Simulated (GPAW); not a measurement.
## NaFeO2: single point with PBE

The system is NaFeO2.

```
Fe Na O
1.0
     1.50900    0.87122    5.33705
    -1.50900    0.87122    5.33705
     0.00000   -1.74245    5.33705
Fe Na O
1 1 2
Cartesian
  0.0000 0.0000 8.0056
  0.0000 0.0000 0.0000
  0.0000 0.0000 3.7604
  0.0000 0.0000 12.2508
```

The cell is a database's computed one.

```json
{
 "Program": "GPAW 26.7.0",
 "Task": "single point",
 "Functional": "PBE",
 "Potentials or basis": "GPAW PAW data sets (gpaw-data 1.2.1)",
 "Cutoff": "800 eV",
 "Basis": "pw",
 "k mesh": "10 × 10 × 10",
 "Occupations": "fermi-dirac, width 0.05 eV",
 "Spin": "collinear spin, ferromagnetic start",
 "Starting moments": "[3.0, 0.0, 0.0, 0.0] μB"
}
```

```yaml
Pressure: 6.3 GPa
Largest_force: 0.285 eV/Å
Band_gap_on_the_k_mesh: none (metal or under the smearing width)
Net_moment: 4.86 μB per cell
Site_moments: Fe +3.92; Na +0.01; O +0.26 μB
```

Forces on the atoms (eV/Å):
```
Fe   0.000  0.000  0.000
Na   0.000  0.000  0.000
O    0.000  0.000  0.285
O    0.000  0.000 -0.285
```

Levels at points of the mesh, in eV from the Fermi level:
Spin up:
| k point | band 14 | band 15 | band 16 | band 17 | band 18 | band 19 |
| --- | --- | --- | --- | --- | --- | --- |
| (0.00, 0.00, 0.00) | -2.08 | 0.02 | 0.02 | 3.06 | 6.82 | 9.08 |
| (0.50, 0.00, 0.00) | -2.94 | -0.63 | -0.09 | 8.34 | 8.42 | 9.38 |
| (0.50, 0.50, 0.00) | -3.02 | -0.41 | -0.07 | 6.83 | 8.85 | 9.36 |
| (0.50, 0.50, 0.50) | -2.15 | 0.07 | 0.07 | 5.11 | 5.34 | 8.88 |
Spin down:
```csv
k point,band 9,band 10,band 11,band 12,band 13,band 14
"(0.00, 0.00, 0.00)",-1.68,-1.47,-1.47,0.13,0.13,0.77
"(0.50, 0.00, 0.00)",-3.58,-2.83,-2.65,0.02,0.77,0.95
"(0.50, 0.50, 0.00)",-3.30,-2.66,-2.52,-0.11,0.77,0.94
"(0.50, 0.50, 0.50)",-2.97,-1.54,-1.54,0.13,0.14,0.82
```

It took 3.5 min on 4 MPI ranks on Arm Neoverse V2 (shared host), peak memory 0.41 GiB a rank.

Caveat: a cell with one magnetic atom can't hold antiferromagnetic order, which such compounds often take; semilocal functionals often make such compounds metallic where correlation or magnetic order opens a gap, which also shifts bond lengths; the program warned that so skewed a cell can give wrong results. With open d or f shells a metallic result of PBE can be an artefact of self-interaction; +U or a hybrid may open a gap.
